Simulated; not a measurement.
GaAs, 4 atoms in the cell. The typed cell holds 4 atoms: a = 3.994 Å, b = 3.994 Å, c = 6.586 Å, α = 90.00°, β = 90.00°, γ = 120.00°. The cell comes from a database or a generator and needn't be the stable form of this composition. The cell isn't the ideal one: atoms moved at random, drawn with an rms of 0.05 Å.

| Quantity | Value |
| --- | --- |
| Program | unnamed code |
| Task | single point |
| Functional | PBE |
| Potentials or basis | all-electron LAPW, scalar-relativistic |
| Cutoff | 335 eV (chosen from the basis error) |
| Basis error allowed | 0.001 eV/atom |
| k mesh | 8 × 8 × 4 |
| Occupations | fermi-dirac, width 0.05 eV |
| Spin | no spin polarisation |

Potentials or basis: all-electron LAPW, scalar-relativistic.

Command:

```console
$ dft run input.yaml --threads 2 --pin off --max-ram 6144MiB --backend cpu --events-out ev --progress --plain --runs-dir out
```

Hardware: 2 threads of Intel(R) Xeon(R) Processor @ 2.50GHz (Skylake/Cascade Lake) (shared host).

Problem. Estimate the wall time of this run.

Solution. Wall time 5 min on 2 threads of Intel(R) Xeon(R) Processor @ 2.50GHz (Skylake/Cascade Lake), with other jobs on the host, peak memory 1.2 GiB. Counts: scf iterations 9, plane waves 1285, k points 132, bands 53.
